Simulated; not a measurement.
This script for an all-electron LAPW single point of YZn, space group Pm-3m with the DFT code, driven from Python holds a mistake.

`lapw.py`
```python
"""All-electron LAPW single point of YZn."""

from collections import Counter
import json

import dft as az
import numpy as np

vectors = np.array([
    [3.56, 0.0, 0.0],
    [0.0, 3.56, 0.0],
    [0.0, 0.0, 3.56],
])
cell = (
    az.Lattice.of(vectors)
    .atom("Y", [0.0, 0.0, 0.0])
    .atom("Zn", [0.5, 0.5, 0.5])
)

setup = (
    cell.calculation()
    .functional("PBEsol")
    .kpoints(6, 6, 6)
    .occupations("fermi_dirac")  # smearing steadies the SCF of a metal
    .scf(tolerance=1e-07, max_iterations=70)
    .mixing("anderson", beta=1.9, ndim=1)
    .pseudopotentials("all_electron", lapw=True, basis_error=0.002)
    .stress()
)
done = setup.run(events_out="events.ndjson")
summary = done.report
with open("events.ndjson") as stream:
    kinds = Counter(json.loads(line)["event"] for line in stream)
print("events:", {kind: kinds[kind] for kind in ("scf_iter", "scf_done", "notice", "finished")})

energy = summary["free_energy_ev"]
print("YZn: {:.6f} eV = {:.6f} Ry = {:.6f} Ha".format(energy, energy / 13.605693, energy / 27.211386))
print("Fermi level {:.4f} eV, {} k-points, {} symmetry operations".format(summary["fermi_energy_ev"], summary["n_kpoints"], summary["n_symmetry_ops"]))

# the stress is positive in compression
sigma = summary["stress_gpa"]
voigt = [sigma[0][0], sigma[1][1], sigma[2][2], sigma[1][2], sigma[0][2], sigma[0][1]]
print("stress xx yy zz yz xz xy (GPa, compression positive):", " ".join(f"{s:.3f}" for s in voigt))
print("P =", round(10 * float(np.mean(voigt[:3])), 2), "kbar")

errors = summary["lapw_basis_errors"]
print(f"estimated basis error {1000 * errors['total_ev_per_atom']:.3f} meV/atom, target {1000 * errors['basis_error_target_ev_per_atom']:.3f}")
for sphere in errors["spheres"]:
    print(f"  {sphere['species']:2s} muffin-tin radius {sphere['muffin_tin_radius_ang']:.3f} A, core shells {sphere['core_shells']}")
```

```console
$ python lapw.py
Traceback (most recent call last):
  File "lapw.py", line 30, in <module>
    done = setup.run(events_out="events.ndjson")
  ...
dft.RefusalError: invalid value for `scf.mixing.beta`: must be finite and in (0, 1]; got 1.9
```
(Library frames cut from the traceback.)

Why does it end like this?

The fault: the mixing step is too large. The correction:

```diff
--- before
+++ after
@@ -25,3 +25,2 @@
     .scf(tolerance=1e-07, max_iterations=70)
-    .mixing("anderson", beta=1.9, ndim=1)
     .pseudopotentials("all_electron", lapw=True, basis_error=0.002)
```

After the fix:

`python lapw.py` gives:
```text
events: {'scf_iter': 10, 'scf_done': 1, 'notice': 2, 'finished': 1}
YZn: -140901.408357 eV = -10356.062595 Ry = -5178.031298 Ha
Fermi level 12.4063 eV, 20 k-points, 48 symmetry operations
stress xx yy zz yz xz xy (GPa, compression positive): -2.041 -2.041 -2.041 0.000 0.000 0.000
P = -20.41 kbar
estimated basis error 0.420 meV/atom, target 2.000
  Zn muffin-tin radius 1.553 A, core shells 3
  Y  muffin-tin radius 1.530 A, core shells 4
```

Reading the output:
- All-electron totals depend on functional, relativistic treatment and basis; only differences at equal settings carry meaning.
- The mesh is modest for a metal, so energies can be off by several to tens of meV an atom and pressures by half a GPa or more; differences at equal mesh fare better.
- Only differences from the Fermi energy are physical; the zero of the scale is a convention.
- The structure is a deposited one; some such entries were measured under pressure or heat, so a shift against it needn't be the functional's error alone.
- Hardware and time: 6.6 s on 1 thread of Arm Neoverse V1, with other jobs on the host, peak memory 0.33 GiB.
